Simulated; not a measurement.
ZnPS₃ (C2/m) from LDA to hybrids

Measured values to be reproduced:
- lattice constant a: 5.9576 Å (a; single-crystal XRD; abnormally high Zn atomic displacement parameters reported; “Lattice-dynamics and in-plane antiferromagnetism in MnxZn1xPS3 across the entire composition range”, 2024, arxiv:2402.02102)
- lattice constant b: 10.3252 Å (b; single-crystal XRD; abnormally high Zn atomic displacement parameters reported; “Lattice-dynamics and in-plane antiferromagnetism in MnxZn1xPS3 across the entire composition range”, 2024, arxiv:2402.02102)
- lattice constant c: 6.7648 Å (c; single-crystal XRD; abnormally high Zn atomic displacement parameters reported; “Lattice-dynamics and in-plane antiferromagnetism in MnxZn1xPS3 across the entire composition range”, 2024, arxiv:2402.02102)

The calculated numbers come from an electronic-structure code. Calculated for a static, non-magnetic cell.

The cell is ZnPS₃ (C2/m) from a database structure; cell and atoms were relaxed with r2SCAN+rVV10. Space group C2/m (No. 12), monoclinic; conventional cell a = 5.945 Å, b = 10.297 Å, c = 6.756 Å, β = 106.9°, 19.78 Å³ an atom. Zn is surrounded by 6 S at 2.55 Å; P is surrounded by 3 S at 2.03 Å and 1 P at 2.19 Å; S is surrounded by 1 P at 2.03 Å and 2 Zn at 2.55 Å.

```cif
data_structure
_symmetry_space_group_name_H-M 'C2/m'
_symmetry_Int_Tables_number 12
_cell_length_a 5.9453
_cell_length_b 10.2969
_cell_length_c 6.7561
_cell_angle_alpha 90.000
_cell_angle_beta 106.935
_cell_angle_gamma 90.000
_cell_volume 395.66
loop_
_atom_site_label
_atom_site_type_symbol
_atom_site_symmetry_multiplicity
_atom_site_Wyckoff_symbol
_atom_site_fract_x
_atom_site_fract_y
_atom_site_fract_z
_atom_site_occupancy
Zn1 Zn 4 g 0.50000 0.83258 0.00000 1
P1 P 4 i 0.94339 0.00000 0.83024 1
S1 S 8 j 0.75258 0.16553 0.75255 1
S2 S 4 i 0.75044 0.00000 0.24626 1
```

On this one geometry the levels give:
```
   level  k mesh  gap (eV)      kind                  edges  least direct gap (eV)       rough cost
     LDA   6×6×4      1.81  indirect  (1/3, 1/3, 0.391) → Γ                   2.30  40 core-seconds
  r2SCAN   6×6×4      2.53  indirect  (1/3, 1/3, 0.391) → Γ                   2.87  70 core-seconds
   HSE06   4×4×2      3.18  indirect  (1/3, 1/3, 0.391) → Γ                   3.57   8 core-minutes
DDH-PBE0   4×4×2      3.12  indirect  (1/3, 1/3, 0.391) → Γ                   3.55  13 core-minutes
    PBE0   4×4×2      3.87  indirect  (1/3, 1/3, 0.391) → Γ                   4.27   8 core-minutes
```
Wave cutoffs: 420 eV, 500 eV (r2SCAN).
Points off the special ones are mesh points or PBE's searched band edges, reused at the other levels. PBE's own run along the path (2.03 eV) came before the search for the edges and missed one, so it isn't listed. Set aside, since their points miss a band edge that the other levels read or their mesh is too coarse: LC-ωPBE.
Costs come from shared machines and give only the order. The runs had 4 threads of Arm Neoverse V1, with other jobs on the host.

HSE06 gives an indirect gap of 3.18 eV, from k = (1/3, 1/3, 0.391) to Γ; the least direct gap is 3.57 eV at k = (1/3, 1/3, 0.391).

All these functionals give a gap of the same kind, indirect.

PBE (ground state on 4×4×4): ε∞: a tensor with principal values 4.55, 7.65, 7.65. Born charges, averaged over directions: Zn +2.44, P +2.28, S -1.59 to -1.56 e.

Set against measured values:
- Lattice constant a, measured 5.9576 Å: PBE-D3(BJ) 5.926 (-0.5 %), r2SCAN+rVV10 5.945 (-0.2 %), PBE-D4 5.929 (-0.5 %).
- Lattice constant b, measured 10.3252 Å: PBE-D3(BJ) 10.267 (-0.6 %), r2SCAN+rVV10 10.297 (-0.3 %), PBE-D4 10.272 (-0.5 %).
- Lattice constant c, measured 6.7648 Å: PBE-D3(BJ) 6.670 (-1.4 %), r2SCAN+rVV10 6.756 (-0.1 %), PBE-D4 6.676 (-1.3 %).
The calculated lattice is static; the measured one holds thermal expansion and zero-point motion. Reports marked as nanostructured, strained, doped, implanted or mixed samples, and transport gaps, were set aside.

Coordinates of k points refer to the reciprocal vectors of the primitive cell of the runs.

The meshes of the hybrids are coarse, so their gaps aren't converged to the digits shown.
